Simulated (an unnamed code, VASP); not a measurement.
## TiNi: VASP beside the unnamed code

File INCAR:

```
PREC = Accurate
ENCUT = 520
EDIFF = 1E-7
ISMEAR = -1
SIGMA = 0.05
LREAL = F
LASPH = T
NELM = 120
ALGO = Normal
ISIF = 2
LWAVE = F
LCHARG = F
ISPIN = 2
MAGMOM = 1 1 1 1
LORBIT = 11
LMAXMIX = 4
GGA = PE
NBANDS = 34
```

File KPOINTS:

```
regular mesh
0
Gamma
  9 7 6
```

Contents of POSCAR:

```
TiNi
1.0
    2.9402574960      0.0000000000      0.0000000000
    0.0000000000      4.1867341714      0.0000000000
   -0.6572166205      0.0000000000      4.7133411380
Ni Ti
2 2
Direct
    0.0387000000      0.7500000000      0.1748000000
    0.9613000000      0.2500000000      0.8252000000
    0.5887000000      0.2500000000      0.2816000000
    0.4113000000      0.7500000000      0.7184000000
```

input.yaml

```yaml
crystal:
  lattice:
    - [2.940257496, 0.0, 0.0]
    - [0.0, 4.1867341714, 0.0]
    - [-0.6572166205, 0.0, 4.713341138]
  atoms:
    - { symbol: Ni, position: [0.0387, 0.75, 0.1748], spin: 1.0 }
    - { symbol: Ni, position: [0.9613, 0.25, 0.8252], spin: 1.0 }
    - { symbol: Ti, position: [0.5887, 0.25, 0.2816], spin: 1.0 }
    - { symbol: Ti, position: [0.4113, 0.75, 0.7184], spin: 1.0 }
hamiltonian:
  xc: pbe
  pseudopotentials: { kind: paw }
magnetization:
  spin_polarized: true
kpoints:
  mp_grid: { grid: [9, 7, 6] }
scf:
  occupations: { method: fermi_dirac, width: 0.05 }
output:
  forces: true
  stress: true
  eigenvalues: true
```

Change from the starting cell: volume scaled by 1.06.

Alike in both runs: task single point; functional PBE; k mesh 9 × 7 × 6; occupations fermi-dirac, width 0.05 eV; collinear spin, ferromagnetic start.

```csv
,VASP,unnamed code
version,VASP 6.6.1,unnamed code
potentials or method,"VASP PAW PBE potentials, release 64 (Ni, Ti_sv)",unnamed-code PAW
plane-wave cutoff (eV),520,420
valence electrons in the cell,44,60
```

The unnamed code gave:

* gap on the k mesh at the Fermi level (eV): none
* pressure (GPa): -7.6
* largest component of the traceless stress (GPa): 1.69
* rms of the force components (eV/Å): 0.074
* net moment per atom (μB): 0.00

Which values does VASP return?

gap on the k mesh at the Fermi level (eV): none; pressure (GPa): -7.6; largest component of the traceless stress (GPa): 1.68; rms of the force components (eV/Å): 0.071; net moment per atom (μB): 0.00.

Atom by atom the forces differ by 0.004 eV/Å (rms over components). A gap of «none» marks a metal or a gap that the smearing closes. The two sets of potentials don't hold the same shells in valence.

Caveats: the starting moments weren't kept (unnamed code).

Run times:

- unnamed code: 10 s of wall time on 2 threads of an Intel Xeon Platinum 8581C (Emerald Rapids), started by `dft run input.yaml --threads 2 --pin off --max-ram 5120MiB --backend cpu --events-out ev --progress --plain --runs-dir out`.

Each run was timed once on a host shared with other jobs, which can slow it. A time includes anything else that the run computed. The unnamed code was a development build. These times show the scale of the cost.
